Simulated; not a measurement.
WSeS, a slab with vacuum:

```
W Se S
1.0
     3.24783    0.00000    0.00000
    -1.62392    2.81270    0.00000
     0.00000    0.00000   22.77338
W Se S
2 2 2
Direct
  0.33333 0.66667 0.45132
  0.00000 0.00000 0.15055
  0.00000 0.00000 0.37720
  0.00000 0.00000 0.52538
  0.33333 0.66667 0.21810
  0.33333 0.66667 0.08305
```

Base run:

| Property | Result |
| --- | --- |
| Program | unnamed code |
| Functional | HSE06 |
| Potentials or basis | built-in PAW |
| Cutoff | 420 eV (not typed: the program's choice for these potentials) |
| k mesh | 6 × 6 × 2 |
| Occupations | fermi-dirac, width 0.05 eV |
| Spin | no spin polarisation |

Its results: band gap on the k mesh 1.18 eV, direct; largest force 0.252 eV/Å.

The run is repeated on the same cell with these changes: functional from HSE06 to PBE0. What comes out?

Band gap on the k mesh 1.83 eV, direct; largest force 0.239 eV/Å.

Caveats: spin-orbit coupling is left out, which moves the levels of the heavy elements; the PAW data sets come from PBE, with cores solved anew for the run's functional, which leaves a small shift of forces and pressure.

Wall-clock times with 6 atoms in the input: PBE0 band structure, 2.4 min; HSE06 band structure, 2.7 min. They ran on one NVIDIA H100 GPU, with 2 threads of AMD EPYC 7R13 (Zen 3). This isn't a like-for-like benchmark. The hosts were shared, and the program was a development build.
